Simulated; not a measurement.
# CuSe2Cl: the band gap up the ladder of functionals

One table from this session's results is given with a row withheld; the runs are named, their logs left out.

Program: an electronic-structure code. PAW datasets, plane waves. (Simulation; spin polarisation is off.)

## Starting point

The cell was relaxed beforehand with r2SCAN+rVV10.

It is monoclinic, P2_1/c (No. 14); a = 7.678 Å, b = 4.797 Å, c = 11.318 Å, β = 116.7° in the conventional setting, 23.27 Å³ an atom. Around Cu lie 2 Cl at 2.29 Å and 2 Se at 2.35 Å; around Se lie 2 Se at 2.30–2.53 Å and 1 Cu at 2.35 Å; around Cl lie 2 Cu at 2.29 Å.

Structure file:

```xyz
16
Lattice="7.6770 0.0000 -0.0915 0.0000 4.7965 0.0000 -4.9703 0.0000 10.1686" Properties=species:S:1:pos:R:3 pbc="T T T"
Cu    2.5772    3.1911    7.5738
Cu   -2.3556    0.7928    7.5875
Cu    0.1296    1.6055    2.5032
Cu    5.0623    4.0038    2.4895
Se    3.6712    2.3985    3.4999
Se    1.5207    0.0002    1.4929
Se   -0.9645    2.3981    6.5772
Se    1.1861    4.7964    8.5842
Se    1.5285    3.2251    3.4805
Se    3.6633    0.8269    1.5122
Se    1.1782    1.5714    6.5965
Se   -0.9566    3.9697    8.5648
Cl   -3.6852    1.9990    9.0124
Cl    3.9068    4.3973    6.1490
Cl    6.3919    2.7976    1.0647
Cl   -1.2001    0.3993    3.9281
```

The first run:

Input file input.yaml:

```yaml
crystal:
  lattice:
    - [7.6769841414, 0.0, -0.0915467702]
    - [0.0, 4.7965470808, 0.0]
    - [-4.9702658479, 0.0, 10.1686073568]
  atoms:
    - { symbol: Cu, position: [0.8227115676, 0.6652843482, 0.7522316453] }
    - { symbol: Cu, position: [0.1772884324, 0.1652843482, 0.7477683547] }
    - { symbol: Cu, position: [0.1772884324, 0.3347156518, 0.2477683547] }
    - { symbol: Cu, position: [0.8227115676, 0.8347156518, 0.2522316453] }
    - { symbol: Se, position: [0.7051531384, 0.5000410566, 0.3505356841] }
    - { symbol: Se, position: [0.2948468616, 4.10566e-05, 0.1494643159] }
    - { symbol: Se, position: [0.2948468616, 0.4999589434, 0.6494643159] }
    - { symbol: Se, position: [0.7051531384, 0.9999589434, 0.8505356841] }
    - { symbol: Se, position: [0.4231714116, 0.6723872211, 0.3460911323] }
    - { symbol: Se, position: [0.5768285884, 0.1723872211, 0.1539088677] }
    - { symbol: Se, position: [0.5768285884, 0.3276127789, 0.6539088677] }
    - { symbol: Se, position: [0.4231714116, 0.8276127789, 0.8460911323] }
    - { symbol: Cl, position: [0.0943216303, 0.4167542099, 0.8871423652] }
    - { symbol: Cl, position: [0.9056783697, 0.9167542099, 0.6128576348] }
    - { symbol: Cl, position: [0.9056783697, 0.5832457901, 0.1128576348] }
    - { symbol: Cl, position: [0.0943216303, 0.0832457901, 0.3871423652] }
kpoints:
  mp_grid: { grid: [4, 6, 4] }
  band_path:
    path:
      - [0.0, 0.0, 0.0]
      - [-2.330492125087e-36, 0.5, 1.767474143844e-18]
      - [-4.428890517399e-20, 0.5, 0.5]
      - [-4.428890517399e-20, -4.247127681328e-36, 0.5]
      - [0.0, 0.0, 0.0]
      - [-0.5, 6.038927629922e-21, 0.5]
      - [-0.5, 0.5, 0.5]
      - [-2.330492125087e-36, 0.5, 1.767474143844e-18]
      - [-0.5, 0.5, 1.648442362215e-16]
      - [-0.5, 6.038927629922e-21, 1.648442362215e-16]
      - [0.0, 0.0, 0.0]
    npoints: 10
hamiltonian:
  xc: pbe
scf:
  occupations: { method: fermi_dirac, width: 0.02 }
  n_extra_bands: 8
output:
  forces: true
  stress: true
  eigenvalues: true
  write_density: true
  write_potential: true
  elf: true
  volumetric_format: npy
```

Among the steps run: PBE bands along the symmetry lines; Single point with r2SCAN; HSE06 at the same geometry; PBE+SOC at the same geometry; PBE0.

One of the session's tables, all rows but one given; the rest of the session is left out.

```
  level  gap (eV)
    PBE      0.63
 r2SCAN         ?
  HSE06      1.54
PBE+SOC      0.61
   PBE0      2.23
```

Q: Estimate the row for r2SCAN from the others.

**Answer.** gap (eV): 0.71. In the column «gap (eV)» it lies between PBE (0.63) and HSE06 (1.54).

Meshes: PBE 4×6×4, r2SCAN 4×6×4, HSE06 2×4×2, PBE+SOC 4×6×4, PBE0 2×4×2

The gap runs from 0.61 eV (PBE+SOC) to 2.23 eV (PBE0). Against HSE06, PBE is short by 0.91 eV, at 41 % of it, and r2SCAN 46 %. PBE0 lies 0.69 eV above HSE06, which differs from it by screening the long-range exchange.

Limits of these values: Warnings in the runs' records: stress scf threshold loose, stress exchange threshold loose.

Run times: 5 timed runs behind this (inputs of 16 atoms) took 7.4 s to 3.7 min of wall time each (median 48 s), on one NVIDIA H100 GPU, with 2 threads of AMD EPYC 7R13 (Zen 3). Among them: r2SCAN single point, 7.4 s; PBE band structure, 7.9 s; HSE06 single point, 1.9 min; PBE0 single point, 3.7 min. Each time covers all that its run computed. The hosts were shared, and the program was a development build.
